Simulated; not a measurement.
Computed with an electronic-structure code, DFT PBE, scalar-relativistic, plane waves, PAW. Settings: cutoff 420 eV, Γ-centred meshes spaced at most about 0.3 Å⁻¹ (2π included), Gaussian smearing. No spin polarisation.

Each guess is relaxed in cell and atoms at zero pressure, on a coarse mesh first where it starts far from rest and then on a converged one. The steps can't lower the symmetry of the start, but it can rise. Energies are static (0 K, no zero-point motion).

This guess for PbO isn't its lowest structure:

```
Pb O
1.0
    -3.92122    3.92122    2.77272
     3.92122   -3.92122    2.77272
     3.92122    3.92122   -2.77272
Pb O
4 4
Direct
  0.25000 0.12500 0.62500
  0.50000 0.62500 0.37500
  0.87500 0.50000 0.12500
  0.37500 0.75000 0.87500
  0.87500 0.75000 0.37500
  0.37500 0.50000 0.62500
  0.25000 0.62500 0.12500
  0.50000 0.12500 0.87500
```

**Question.** Where does the relaxation end?

**Answer.** I-42d at 21.3 Å³/atom → I-42d at 33.2 Å³/atom. Conventional cell: a = 11.642 Å, c = 3.923 Å. Pb has 2 O at 2.18 Å; O is surrounded by 2 Pb at 2.18 Å.

```cif
data_structure
_symmetry_space_group_name_H-M 'I-42d'
_symmetry_Int_Tables_number 122
_cell_length_a 11.6420
_cell_length_b 11.6420
_cell_length_c 3.9232
_cell_angle_alpha 90.000
_cell_angle_beta 90.000
_cell_angle_gamma 90.000
_cell_volume 531.73
loop_
_atom_site_label
_atom_site_type_symbol
_atom_site_symmetry_multiplicity
_atom_site_Wyckoff_symbol
_atom_site_fract_x
_atom_site_fract_y
_atom_site_fract_z
_atom_site_occupancy
Pb1 Pb 8 d 0.25000 0.37840 0.87500 1
O1 O 8 d 0.14307 0.25000 0.62500 1
```

**Question.** How far does this end lie above the lowest form of PbO relaxed in the same way, and what is that form?

**Answer.** It lies 0.43 eV/atom above the lowest of the 10 forms computed, a structure that the Crystallography Open Database (COD) lists, of the litharge type. Space group P4/nmm (No. 129), tetragonal, a = 4.056 Å, c = 5.594 Å. Pb is surrounded by 4 O at 2.35 Å; around O lie 4 Pb at 2.35 Å and 4 O at 2.87 Å. That form has 23.0 Å³/atom and a gap of 1.80 eV on its mesh; the guess's end has 1.77 eV. Counting O atoms around Pb (those within 1.25 times the shortest such distance or 1.15 times the sum of covalent radii), the guess's end has Pb 2 and the lowest form has Pb 4.

Weakly bound directions are ill-defined at this level, which has no dispersion term (P4/nmm, I-42d), and this can change margins and order among such cells. Spin–orbit coupling, which can matter for Pb, is left out. Kohn–Sham gaps at this level usually fall short of measured ones. The missing spin–orbit coupling can work the other way here. Some candidate types were left out of the draw beforehand, so a known form may be missing.
